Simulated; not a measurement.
Runs of the program on MgTe. It takes space group P6_3mc (No. 186, hexagonal). The conventional cell has a = 4.520 Å, b = 4.520 Å, c = 7.330 Å, α = 90.00°, β = 90.00°, γ = 120.00°. Te (site symmetry 3m) has 4 Mg at 2.74 to 2.82 Å as nearest neighbours. Around Mg (site symmetry 3m) lie 4 Te at 2.74 to 2.82 Å.

```tsv
task	level	cell	k mesh	cutoff (eV)	points for each segment of the path	mesh quality	gap on the mesh (eV)	pressure (GPa)	V0 of scaled cells (Å³/atom)	B0 (GPa)	largest force (eV/Å)
equation of state	LDA	as given	7 × 7 × 4	420	-	not flagged	-	-	32.33	(c)	-
equation of state	PBEsol	as given	7 × 7 × 4	420	-	not flagged	-	-	(b)	36	-
relaxation of cell and atoms	PBE0	relaxed	4 × 4 × 2	420	-	coarse	3.96	0.0	-	-	-
equation of state	r2SCAN	as given	7 × 7 × 4	500	-	not flagged	-	-	33.84	37	-
band structure	PBEsol	as given	7 × 7 × 4	420	14	not flagged	2.43	(a)	-	-	0.22
band structure	LDA	as given	7 × 7 × 4	420	14	not flagged	2.32	(d)	-	-	0.22
band structure	r2SCAN	as given	7 × 7 × 4	500	14	not flagged	3.27	1.7	-	-	0.24
```

Alike in all rows: potentials or basis built-in PAW; no spin polarisation; smearing fermi-dirac 0.05 eV.

Task: Fill in the values left out.

Result: (a) 1.2; (b) 33.41; (c) 39; (d) -0.1.

Caveats: some runs use coarse meshes; spin-orbit coupling is left out, which moves the levels of the heavy elements (some runs); the PAW data sets come from PBE, with cores solved anew for the run's functional, which leaves a small shift of forces and pressure (some runs); the cell was scaled at fixed shape and fractional positions, which overstates the stiffness of a crystal with free parameters, most of all of layers and chains (some runs); the plane-wave basis is chosen anew once the cell has moved, so the energies of steps on either side of that aren't comparable (some runs); the PAW data sets were made with another functional, which shifts forces and pressure a little (some runs).

A k mesh can miss the band edges, and the runs leave out spin-orbit coupling on Te.

Runs at the PBE level aren't shown here.

Wall time of the runs with 4 atoms in the input: PBEsol band structure, 37 s on one thread; LDA equation of state, 53 s on one thread; LDA band structure, 54 s on one thread; PBEsol equation of state, 59 s on one thread; r2SCAN band structure, 91 s on one thread; r2SCAN equation of state, 1.9 min on one thread; PBE0 cell relaxation, 6.8 min on 2 threads. They ran on Intel Xeon at 2.3 GHz or Intel Xeon at 2.5 GHz (Skylake/Cascade Lake). The times give a sense of scale, and aren't a controlled comparison. The hosts were shared, so the times are rough. The program was a development build.
